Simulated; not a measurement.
A plane-wave DFT run (scalar-relativistic PAW potentials unless the input names others): input and command.

```yaml
crystal:
  lattice:
    - [11.1, 0.0, 0.0]
    - [0.0, 11.4, 0.0]
    - [0.0, 0.0, 11.7]
  atoms:
    - { symbol: Mg, position: [0.4076845379, 0.4079319183, 0.4102728322] }
    - { symbol: S, position: [0.6234866255, 0.3820393016, 0.3834334877] }
    - { symbol: Mg, position: [0.4057109379, 0.591107177, 0.5865117038] }
    - { symbol: S, position: [0.6209207265, 0.621191558, 0.6134852717] }
    - { symbol: Mg, position: [0.5945444665, 0.4109332282, 0.5876838642] }
    - { symbol: S, position: [0.3793043952, 0.3811744892, 0.6148760649] }
    - { symbol: Mg, position: [0.5927597184, 0.5917900472, 0.409182467] }
    - { symbol: S, position: [0.3769416006, 0.6172776509, 0.381892093] }
basis:
  ecutwfc: 420
kpoints:
  mp_grids: { grid: [1, 1, 1] }
hamiltonian:
  xc: pbe
scf:
  occupations: { method: gaussian, width: 0.05 }
  max_iter: 50
output:
  forces: true
  eigenvalues: true
```

```bash
dft run input.yaml --threads 4 --pin off --max-ram 11264MiB --backend cpu --events-out ev --progress --plain --runs-dir out
```

Problem. What will the program do with this input?

Solution. The program refuses it, because of a misspelt key (the key kpoints.mp_grid typed as mp_grids). With the key spelt rightly it is accepted.

Abridged log:
```
Error: YAML parse error: error: line 18 column 3: unknown field `mp_grids`, expected one of mp_grid, list, band_path, initial_grid, further_shifts
  --> <input>:18:3
   |
16 |   ecutwfc: 420
17 | kpoints:
18 |   mp_grids: { grid: [1, 1, 1] }
   |   ^ unknown field `mp_grids`, expected one of mp_grid, list, band_path, initial_grid, further_shifts
19 | hamiltonian:
20 |   xc: pbe
   |
```